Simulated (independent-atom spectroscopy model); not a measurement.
# Photoelectron survey of Rb₃AuO

Material: Rb₃AuO, density 4.685 g/cm³ (from a cell in the Crystallography Open Database). Simulated survey. Each area is atoms × Dirac-Hartree-Slater cross section × dipole angular factor (unpolarised light) × TPP-2M mean free path, with flat transmission and tabulated elemental binding energies, so there are no chemical shifts. The TPP-2M gap parameter is set to 0, which shortens the paths if the solid is an insulator. Listed are full shells bound by more than 14 eV, with kinetic energy above 150 eV and area above 1 % of the strongest (a doublet is listed only if both partners pass the cuts on binding and kinetic energy, and then whole if its stronger partner passes 1 %); Auger lines and the 2s levels of N, O and F are left out, and shallow levels are bands in real solids.

Conditions: photon energy 1486.7 eV, 54.7° between source and analyser.

| binding energy (eV) | assignment | relative intensity |
| --- | --- | --- |
| 15.3 | Rb 4p3/2 | 11.6 |
| 16.3 | Rb 4p1/2 | 6.0 |
| 30.5 | Rb 4s | 7.0 |
| 57.2 | Au 5p3/2 | 10.1 |
| 74.2 | Au 5p1/2 | 4.2 |
| 83.9 | Au 4f7/2 | 86.3 |
| 87.6 | Au 4f5/2 | 67.7 |
| 107.2 | Au 5s | 4.3 |
| 112.0 | Rb 3d5/2 | 66.6 |
| 113.0 | Rb 3d3/2 | 45.8 |
| 239.1 | Rb 3p3/2 | 100.0 |
| 248.7 | Rb 3p1/2 | 51.4 |
| 326.7 | Rb 3s | 42.2 |
| 335.1 | Au 4d5/2 | 91.9 |
| 353.2 | Au 4d3/2 | 62.2 |
| 532.0 | O 1s | 19.6 |
| 546.3 | Au 4p3/2 | 39.9 |
| 642.7 | Au 4p1/2 | 13.3 |
| 762.1 | Au 4s | 10.8 |

Q: How do the shares of the listed intensity compare with the atomic fractions?

A: Au: 52.7 % of the intensity, 20.0 % of the atoms; Rb: 44.6 % of the intensity, 60.0 % of the atoms; O: 2.6 % of the intensity, 20.0 % of the atoms. Subshell cross sections and mean free paths differ from peak to peak.
